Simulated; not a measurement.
Runs of the program on AlN. Symmetry: F-43m, No. 216, cubic system. The conventional cell has a = 4.368 Å, b = 4.368 Å, c = 4.368 Å, α = 90.00°, β = 90.00°, γ = 90.00°. Al (site symmetry -43m) has 4 N at 1.89 Å as nearest neighbours. N (site symmetry -43m) has 4 Al at 1.89 Å as nearest neighbours. Measurements of this composition are mostly on another form, of space group No. 186.

```tsv
task	level	potentials or basis	cell	k mesh	cutoff (eV)	smearing	basis error allowed	mesh quality	gap on the mesh (eV)	pressure (GPa)	relaxed volume (Å³/atom)
Born charges and dielectric tensor	PBEsol	all-electron PAW datasets made for the crystal	as given	10 × 10 × 10	400	fixed	-	not flagged	(b)	-	-
single point	PBE	all-electron LAPW, scalar-relativistic	as given	10 × 10 × 10	378	gaussian 0.011 eV	0.001 eV/atom	not flagged	3.32	4.8	-
single point	PBE	all-electron LAPW, scalar-relativistic	as given	10 × 10 × 10	378	gaussian 0.027 eV	0.001 eV/atom	not flagged	3.32	4.8	-
electron localisation function	r2SCAN+D3(BJ)	all-electron PAW datasets made for the crystal	as given	10 × 10 × 10	420	gaussian 0.1 eV	-	not flagged	3.94	-1.7	-
relaxation of cell and atoms	RPBE+D3(BJ)	all-electron LAPW, scalar-relativistic	relaxed	10 × 10 × 10	-	fermi-dirac 0.05 eV	0.001 eV/atom	not flagged	(c)	0.0	9.78
band structure	revPBE	all-electron LAPW, scalar-relativistic	as given	10 × 10 × 10	377	fermi-dirac 0.05 eV	0.001 eV/atom	not flagged	3.35	7.5	-
single point	PBE	all-electron LAPW, scalar-relativistic	as given	10 × 10 × 10	378	gaussian 0.028 eV	0.001 eV/atom	not flagged	3.32	4.8	-
relaxation of cell and atoms	BLYP	all-electron LAPW, scalar-relativistic	relaxed	10 × 10 × 10	-	fermi-dirac 0.05 eV	0.001 eV/atom	not flagged	3.65	0.0	10.83
band structure	r2SCAN	all-electron LAPW, scalar-relativistic	as given	10 × 10 × 10	378	fermi-dirac 0.05 eV	0.001 eV/atom	not flagged	3.94	0.3	-
single point	PBE	all-electron LAPW, scalar-relativistic	as given	10 × 10 × 10	378	gaussian 0.023 eV	0.001 eV/atom	not flagged	3.32	4.8	-
relaxation of cell and atoms	PBE	all-electron LAPW, scalar-relativistic	relaxed	10 × 10 × 10	-	fermi-dirac 0.05 eV	0.001 eV/atom	not flagged	3.31	0.0	10.67
single point	PBE	all-electron LAPW, scalar-relativistic	as given	5 × 5 × 5	316	fermi-dirac 0.02 eV	0.004 eV/atom	coarse	(a)	4.8	-
```

Alike in all rows: no spin polarisation.

Q: Fill in the values left out.

A: (a) 3.89; (b) 3.19; (c) 3.39.

Caveats: some runs use coarse meshes; the program warned that the printed levels may be off, so bands, gaps and densities of states are rough (some runs); the dispersion damping was fitted for another functional or another form of the correction (some runs); an odd mesh through Γ misses points on the zone boundary, where band edges often lie (some runs).

The runs don't all hold the same shells in valence.

Cost: 12 timed runs behind this (inputs of 2 atoms) took 5.2 s to 2.6 min of wall time each (median 22 s), on one thread of Intel Xeon at 2.5 GHz (Skylake/Cascade Lake). For example: PBE single point (5 runs), 5.2 to 19 s each; revPBE band structure, 19 s; r2SCAN band structure, 28 s; PBE cell relaxation, 50 s; BLYP cell relaxation, 55 s; RPBE+D3(BJ) cell relaxation, 58 s. Launch command: `dft run input.yaml --threads 1 --pin off --max-ram 3072MiB --backend cpu --events-out ev --progress --plain --runs-dir out`. The times give a sense of scale, and aren't a controlled comparison. The hosts were shared with other jobs. The program was a development build.
